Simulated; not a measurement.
# SiP2O7, one structure, two calculations

Cell: a structure deposited in the COD, ions relaxed with PBE at fixed cell.

```cif
data_SiP2O7
_symmetry_space_group_name_H-M 'P2_1/c'
_symmetry_Int_Tables_number 14
_cell_length_a 4.3042
_cell_length_b 7.1505
_cell_length_c 6.2987
_cell_angle_alpha 90.000
_cell_angle_beta 103.805
_cell_angle_gamma 90.000
loop_
_atom_site_label
_atom_site_type_symbol
_atom_site_symmetry_multiplicity
_atom_site_Wyckoff_symbol
_atom_site_fract_x
_atom_site_fract_y
_atom_site_fract_z
Si Si 2 b 0.5000 0.5000 0.5000
P P 4 e 0.8865 0.6120 0.1837
O7 O 4 e 0.6455 0.4877 0.2601
O11 O 4 e 0.7370 0.7946 0.0906
O15 O 4 e 0.1899 0.6460 0.3628
O19 O 2 c 0.0000 0.5000 0.0000
```

One atom of each set is listed.

First run. Level of theory: DFT, PBE, plane waves and PAW, scalar-relativistic, 420 eV cutoff, Γ-centred 6×3×4 k-points, Fermi–Dirac smearing 0.02 eV.

| site | V_zz (10²¹ V/m²) | η |
| --- | --- | --- |
| Si | 3.07 | 0.30 |
| P | 4.79 | 0.24 |
| O7 | 12.12 | 0.45 |
| O11 | 13.82 | 0.14 |
| O15 | 12.41 | 0.34 |
| O19 | 16.90 | 0.05 |

Second run. The same atoms and settings, except that the functional is r2SCAN and the cutoff is 500 eV.

Q: What does the second run give?

A: 

```json
{"site": "Si", "V_zz": "3.06", "η": "0.30", "change of V_zz": "-0.01"}
{"site": "P", "V_zz": "4.98", "η": "0.23", "change of V_zz": "+0.19"}
{"site": "O7", "V_zz": "12.27", "η": "0.45", "change of V_zz": "+0.15"}
{"site": "O11", "V_zz": "13.98", "η": "0.14", "change of V_zz": "+0.16"}
{"site": "O15", "V_zz": "12.58", "η": "0.34", "change of V_zz": "+0.17"}
{"site": "O19", "V_zz": "17.18", "η": "0.04", "change of V_zz": "+0.28"}
```

The largest change of V_zz is on O19, from 16.90 to 17.18. In per cent, |V_zz| changes by 0 on Si, +4 on P, +1 to +2 on O (all sites that start above 0.5).

For the first run: At this cell the PBE pressure is 6 GPa, so with PBE the cell would grow if it were relaxed.
For the second run: The largest force is 0.5 eV/Å, so the atoms aren't at the calculated equilibrium and relaxing them would move these values.

Run times: of two timed runs behind this (inputs of 20 atoms), the shorter took 46 s of wall time and the longer 53 s, on one thread of Intel Xeon 6975P-C (Granite Rapids). Launch command: `dft run input.yaml --threads 1 --pin off --max-ram 3072MiB --backend cpu --events-out ev --progress --plain --runs-dir out`. The hosts were shared, so the times are rough. The program was a development build.
